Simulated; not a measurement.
A plane-wave DFT run (scalar-relativistic PAW potentials unless the input names others): input and command.

```yaml
crystal:
  lattice:
    - [0.0, 3.188, 3.188]
    - [3.188, 0.0, 3.188]
    - [3.188, 3.188, 0.0]
  atoms:
    - { symbol: Cs, position: [0.0, 0.0, 0.0] }
    - { symbol: H, position: [0.5, 0.5, 0.5] }
basis:
  ecutwfc: 500
kpoints:
  mp_grid: { grid: [6, 6, 6] }
hamiltonian:
  xc: r2scan
scf:
  max_iter: 60
output:
  forces: true
  eigenvalues: true
  stress: true
```

```bash
dft run input.yaml --threads 1 --pin off --max-ram 2560MiB --backend cpu --events-out ev --progress --plain --runs-dir out
```

What will the program do with this input?

The program refuses it, because of no occupation method (scf.occupations: {"method": "gaussian", "width": 0.02} → not typed). With the sound run's settings it is accepted.

Abridged log:
```
Error: YAML parse error: `scf.occupations.method` is required: fixed only where the cell keeps a band gap throughout the run, explicit beside scf.occupations.values (under evaluate: without them), else a smearing such as fermi_dirac (scf.occupations.width is optional; its entry in the input reference gives the default)
```